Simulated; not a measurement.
Input and command of a calculation (plane waves; scalar-relativistic PAW potentials unless the input names others):

```yaml
crystal:
  lattice:
    - [0.0, 3.244671527, 3.244671527]
    - [3.244671527, 0.0, 3.244671527]
    - [3.244671527, 3.244671527, 0.0]
  atoms:
    - { symbol: Cd, position: [0.0, 0.0, 0.0] }
    - { symbol: Te, position: [0.75, 0.75, 0.7690687541] }
basis:
  ecutwfc: 420
kpoints:
  mp_grid: { grid: [8, 7, 9] }
hamiltonian:
  xc: pbesol
scf:
  occupations: { method: gaussian, width: 0.05 }
  max_iter: 60
output:
  forces: true
  eigenvalues: true
  stress: true
```

```bash
dft run input.yaml --threads 1 --pin off --max-ram 2560MiB --backend cpu --events-out ev --progress --plain --runs-dir out
```

Abridged log:
```
Warning: crystal.symmetry: narrowed to the stabiliser of the k-point mesh — unitary ops 2 → 1; excluded 1 operation that carries a point of the 8×7×9 mesh (shift [0, 0, 0]) off the mesh (the run samples exactly the mesh kpoints.mp_grid names, as under crystal.symmetry.detect: false, and its converged state has the mesh's symmetry, not the crystal's; ε∞, the Born charges and the force constants of a linear response (`dielectric:` by the response, `phonons.method: dfpt`) are averaged over those of the crystal's operations that the state keeps within a tolerance, where `mesh_tensors`, `unaveraged ...
Basis set: ecut = 420 eV, 1363 PW (Γ), exchange–correlation on 64×64×64 points (8 copies of the dense FFT grid, shifted against one another)
Bands: 22, of which v1, the nominal top of the filled ones, is band 18 counted from 1 (17 counted from 0)
Symmetry: 1 space group operations
k-points: 253 of 504 (time reversal used)
SCF iter   1: F=—  HF=-15086.330365 eV  |F-HF|=—  |Δ(HF+E_count)|=         —  Δρ=3.88e-3  dr2=1.35e-2  ethr=1.77e-3  ⟨swp⟩=6.0  Hψ=26457  notcnv=0
SCF iter   2: F=—  HF=-15086.326052 eV  |F-HF|=—  |Δ(HF+E_count)|=   4.31e-3  Δρ=9.03e-4  dr2=3.09e-4  ethr=3.76e-5  ⟨swp⟩=2.0  Hψ=10887  notcnv=0
SCF iter   3: F=—  HF=-15086.326265 eV  |F-HF|=—  |Δ(HF+E_count)|=   2.12e-4  Δρ=4.24e-4  dr2=7.69e-5  ethr=8.58e-7  ⟨swp⟩=2.9  Hψ=7950  notcnv=0
SCF iter   4: F=—  HF=-15086.326332 eV  |F-HF|=—  |Δ(HF+E_count)|=   6.73e-5  Δρ=1.78e-4  dr2=2.47e-5  ethr=2.14e-7  ⟨swp⟩=2.4  Hψ=9085  notcnv=0
SCF iter   5: F=—  HF=-15086.326324 eV  |F-HF|=—  |Δ(HF+E_count)|=   7.98e-6  Δρ=2.64e-5  dr2=2.44e-7  ethr=6.85e-8  ⟨swp⟩=2.0  Hψ=7646  notcnv=0
SCF iter   6: F=-15086.326324 eV  HF=-15086.326324 eV  |F-HF|=8.46e-8  |Δ(HF+E_count)|=   2.56e-7  Δρ=1.22e-5  dr2=8.00e-8  ethr=2.78e-10  ⟨swp⟩=7.0  Hψ=26603  notcnv=0
SCF 1 converged in 6 iterations: F = -15086.326324 eV  dr2 = 8.00e-8
SCF converged after 6 iterations
Free energy (F): -15086.326324 eV
Harris-Foulkes:  -15086.326324 eV  (|F-HF|=8.46e-8)
Internal energy: -15086.326324 eV  (E = F + TS)
E sigma→0 (E₀):  -15086.326324 eV
Fermi energy:    7.623436 eV
--- Forces (eV/Å), atoms counted from 1 ---
  atom   1  Cd     0.27353434     0.27388101     0.05617744
  atom   2  Te    -0.27348258    -0.27382769    -0.05617082
--- Stress (GPa, compression-positive) ---
        0.093755       0.144540       0.845513
        0.144540       0.089087       0.840586
        0.845513       0.840586       0.156471
  P = ⅓ Tr σ = 0.1131 GPa (1.131 kbar)
```

One setting here is unusual or wrong in general: a mesh that breaks the symmetry (kpoints.mp_grid.grid: [8, 8, 8] → [8, 7, 9]). For this cell it did little harm to the result: the run converged in 6 SCF iterations (reference: 6) with an energy at zero smearing within 0.01 meV/atom of the reference's, pressure 0.11 GPa, largest force 0.391 eV/Å, gap on the mesh 0.59 eV. The program drops the symmetry operations that the mesh breaks, which leaves more k-points to solve, 253 here. A reference run from the same start on usual settings converged with pressure 0.11 GPa, largest force 0.391 eV/Å, gap on the mesh 0.59 eV.

The run took 8.6 s on 1 thread of AMD EPYC 9R45 96-Core Processor (Zen 5) (shared host), peak memory 0.68 GiB.